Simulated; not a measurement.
**173Yb nuclear quadrupole resonance in YbZn2P2**

Cell: a COD entry, its atoms then relaxed with PBE in this cell.

```
Yb Zn P
1.0
     4.03500    0.00000    0.00000
    -2.01750    3.49441    0.00000
     0.00000    0.00000    6.74400
Yb Zn P
1 2 2
Direct
  0.00000 0.00000 0.00000
  0.33333 0.66667 0.63580
  0.66667 0.33333 0.36420
  0.33333 0.66667 0.25737
  0.66667 0.33333 0.74263
```

Atoms are numbered from 1 in the order listed; like atoms form one site, named after its first atom.

The numbers come from a DFT calculation (PBE, plane waves and PAW, scalar-relativistic, 420 eV cutoff, Γ-centred 8×8×4 k-points, Fermi–Dirac smearing 0.02 eV).

173Yb: I = 5/2, Q = 2800 mb (year-2017 value). Static lattice, zero field.

Task: The simulated lines lie at 4.43, 8.86 MHz. What are |C_Q|, η and |V_zz| at Yb?

Result: For I = 5/2 and η = 0 the lines are 3|C_Q|/20 and twice that; η pulls their ratio below 2. Here |C_Q| = 29.5 MHz, η = 0.00 and |V_zz| = 0.44 × 10²¹ V/m². The calculation gives V_zz positive; the lines don't show the sign. The site has 6 P at 2.91 Å.

An axis of threefold or higher order runs through Yb, so V_zz lies along it and η is zero.

With no gap above 0.1 eV, as in a metal, the gradients converge slowly in k; expect changes of a tenth or more on a denser mesh. Without spin–orbit coupling the gradients at and beside Yb can be off by some per cent, at some sites by more. Semilocal functionals can leave a metal where correlation in the d or f shell opens a gap in the real compound, and that would change the values at and beside Yb.

The relaxation (3 steps) took 26 s of wall time (26 s of CPU time) and 0.52 GiB at its peak, on 1 thread of Arm Neoverse V1 (aarch64; 8 cores open to the job, memory cap 2.5 GiB, no GPU), a shared host with a load of 0.4 a core.
